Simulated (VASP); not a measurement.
Wanted: the native input for a VASP 6.6.1 run.

```yaml
Task: single point
Functional: PBE
Potentials_or_basis: VASP PAW PBE potentials, release 64 (Zr_sv, Ti_sv, N)
Cutoff: 520 eV
k_mesh: 7 × 7 × 5
Occupations: fermi-dirac, width 0.15 eV
Spin: no spin polarisation
Dipole_correction: no
Further_INCAR_settings: ALGO = Normal; EDIFF = 1e-06; NBANDS = 25
```

The structure of ZrTiN2 lies in POSCAR:

```
ZrTiN2
1.0
    3.0639807100      0.0000000000      0.0000000000
    0.0000000000      3.0639807100      0.0000000000
    0.0000000000      0.0000000000      4.7397842491
Zr Ti N
1 1 2
Direct
    0.0000000000      0.0000000000      0.0000000000
    0.5000000000      0.5000000000      0.5000000000
    0.0000000000      0.0000000000      0.5000000000
    0.5000000000      0.5000000000      0.0000000000
```

The cell comes from a database or a generator and needn't be the stable form of this composition.

These files were run (other wordings do the same):

INCAR

```
  ALGO = Normal
  EDIFF = 1E-6
  ENCUT = 520
  GGA = PE
  ISIF = 2
  ISMEAR = -1
  LASPH = T
  LCHARG = T
  LELF = T
  LREAL = F
  LVHAR = T
  LWAVE = F
  NBANDS = 25
  NELM = 100
  PREC = Accurate
  SIGMA = 0.15
```

KPOINTS

```
k-points
0
Gamma
  7 7 5
```

Potentials or basis: VASP PAW PBE potentials, release 64 (Zr_sv, Ti_sv, N).

The run is started by

```sh
$ cat potpaw_PBE.64/Zr_sv/POTCAR potpaw_PBE.64/Ti_sv/POTCAR potpaw_PBE.64/N/POTCAR > POTCAR
$ mpirun -np 1 vasp_std > vasp.out
```

Results of the run:

```yaml
Pressure: 2.3 GPa
Band_gap_on_the_k_mesh: none (metal or under the smearing width)
```

Wall time 13 s on 1 thread of Intel(R) Xeon(R) 6975P-C (Granite Rapids), on a shared host, peak memory 0.17 GiB.
